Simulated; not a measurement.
EuP, space group Fm-3m, an SCF with error handling

Run with the Python package of the program (0.2.0).

The script, `robust_eup.py`:
```python
# -*- coding: utf-8 -*-
import warnings

import dft as az
from ase import Atoms


def main():
    atoms = Atoms(
        ["Eu", "P"],
        scaled_positions=[
            (0.0, 0.0, 0.0),
            (0.5, 0.5, 0.5),
        ],
        cell=[
            (0.0, 2.9581, 2.9581),
            (2.9581, 0.0, 2.9581),
            (2.9581, 2.9581, 0.0),
        ],
        pbc=True,
    )
    atoms.set_initial_magnetic_moments([7, 0.0])
    xtal = az.Crystal.from_ase(atoms)

    job = xtal.calculation().occupations("cold").kpoints(6).functional("r2scan").spin(az.SpinTreatment.COLLINEAR)

    with warnings.catch_warnings(record=True) as caught:
        warnings.simplefilter("always")
        outcome = job.forces().stress().run()
    for item in caught:
        if issubclass(item.category, (az.RunWarning, az.DeckWarning)):
            print(item.category.__name__, "-", str(item.message)[:120])
    rep = outcome.report
    doubts = rep["published_state_doubts"]
    if doubts or rep.get("closed_by") != "deck_thresholds":
        print("rejected:", doubts, rep.get("closed_by"))
    else:
        print(f"accepted: F = {rep['free_energy_ev']:.5f} eV")


if __name__ == "__main__":
    main()
```

```console
$ python robust_eup.py
DeckWarning - basis.ecutwfc = 500 eV, auto-derived from the records' recommended cutoffs: set by Eu (their level for a meta-GGA)
rejected: ['stability_check_not_made'] deck_thresholds
```

Open f shells: without a Hubbard U, without spin-orbit coupling; the state reached hangs on the start and needn't be the lowest. For a metal this k-point mesh is coarse: on a finer one energies can move by several to tens of meV an atom and pressures by half a GPa or more, differences at one mesh by less. r2SCAN tends to overestimate the moments of itinerant magnets. The structure comes from a database of computed cells and needn't be a stable or known phase. Run time: 63 s on 1 thread of Intel(R) Xeon(R) 6975P-C (Granite Rapids), with other jobs on the host, peak memory 0.69 GiB.

(A comment or docstring line of the script was reworded after the run, the code is as it ran.)
